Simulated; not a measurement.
Wanted: the native input for a run.

* Task: relaxation of cell and atoms
* Functional: BLYP
* Dispersion: D3(BJ)
* Potentials or basis: built-in PAW
* Cutoff: 420 eV (not typed: the program's choice for these potentials)
* k mesh: 10 × 10 × 10
* Occupations: fermi-dirac, width 0.05 eV
* Spin: collinear spin, ferromagnetic start
* Starting moments: [3.0, 0.0] μB

CrN:

```
CELL_PARAMETERS angstrom
0.00000 2.19986 2.19986
2.19986 0.00000 2.19986
2.19986 2.19986 0.00000
ATOMIC_POSITIONS crystal
Cr 0.75000 0.75000 0.75000
N 0.00000 0.00000 0.00000
```

The cell comes from a database or a generator and needn't be the stable form of this composition.

One way to write it, as run:

input.yaml

```yaml
crystal:
  lattice:
    - [0.0, 2.19985822, 2.19985822]
    - [2.19985822, 0.0, 2.19985822]
    - [2.19985822, 2.19985822, 0.0]
  atoms:
    - { symbol: Cr, position: [0.75, 0.75, 0.75], spin: 3.0 }
    - { symbol: "N", position: [0.0, 0.0, 0.0] }
hamiltonian:
  xc: blyp
  pseudopotentials: { kind: paw }
  dispersion: d3bj
magnetization:
  spin_polarized: true
kpoints:
  mp_grid: { grid: [10, 10, 10] }
scf:
  occupations: { method: fermi_dirac, width: 0.05 }
output:
  forces: true
  stress: true
  eigenvalues: true
  write_density: true
  write_potential: true
  elf: true
  volumetric_format: npy
relax:
  f_tol: 0.01
  max_steps: 40
  cell: { stress_tol: 0.05 }
```

Potentials or basis: built-in PAW.

The run is started by

```sh
$ dft run input.yaml --threads 2 --pin off --max-ram 5632MiB --backend cpu --events-out ev --progress --plain --runs-dir out
```

It gave:

```
Relaxed volume                         : 10.49 Å³/atom
Relaxed cell                           : a = 3.096 Å, b = 3.096 Å, c = 3.096 Å, α = 60.00°, β = 60.00°, γ = 60.00°
Space group after relaxing (to 0.05 Å) : F-43m (No. 216)
Energy gained by relaxing              : 1.5 meV/atom
Ionic steps                            : 6
Pressure after relaxing                : 0.0 GPa
Band gap on the k mesh                 : none (metal or under the smearing width)
Net moment                             : 1.82 μB per cell
Absolute moment                        : 1.99 μB per cell
Site moments                           : Cr +1.53; N -0.07 μB
```

Caveat: the plane-wave basis is chosen anew once the cell has moved, so the energies of steps on either side of that aren't comparable; the pressure holds a Pulay correction of +0.6 GPa for the finite cutoff; a cell with one magnetic atom can't hold antiferromagnetic order, which such compounds often take; pairwise dispersion overbinds metals, which lowers pressure and volume; the PAW data sets come from PBE, with cores solved anew for the run's functional, which leaves a small shift of forces and pressure.

Run time: 33 s on 2 threads of Intel(R) Xeon(R) Processor @ 2.50GHz (Skylake/Cascade Lake) (shared host), peak memory 0.37 GiB.
